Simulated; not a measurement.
Cu3Pd:

```
Pd Cu
1.0
     3.69000    0.00000    0.00000
     0.00000    3.69000    0.00000
     0.00000    0.00000    3.69000
Pd Cu
1 3
Direct
  0.00000 0.00000 0.00000
  0.50000 0.50000 0.00000
  0.50000 0.00000 0.50000
  0.00000 0.50000 0.50000
```

Program: an electronic-structure code. Alike in all runs: task band structure; potentials or basis all-electron LAPW, scalar-relativistic; no spin polarisation; cell as given; k mesh 7 × 7 × 7; cutoff (eV) 269; smearing fermi-dirac 0.05 eV; basis error allowed 0.002 eV/atom.

Q: Order these runs on this cell by their pressure, lowest first.
A. level PBEsol
B. level r2SCAN
C. level LDA

A: C (-10.6 GPa), A (-4.6 GPa), B (-2.2 GPa).

Cost: 3 timed runs behind this (inputs of 4 atoms) took 13 to 16 s of wall time each, on 2 threads of Arm Neoverse V2. The hosts were shared, so the times are rough. The program was a development build.
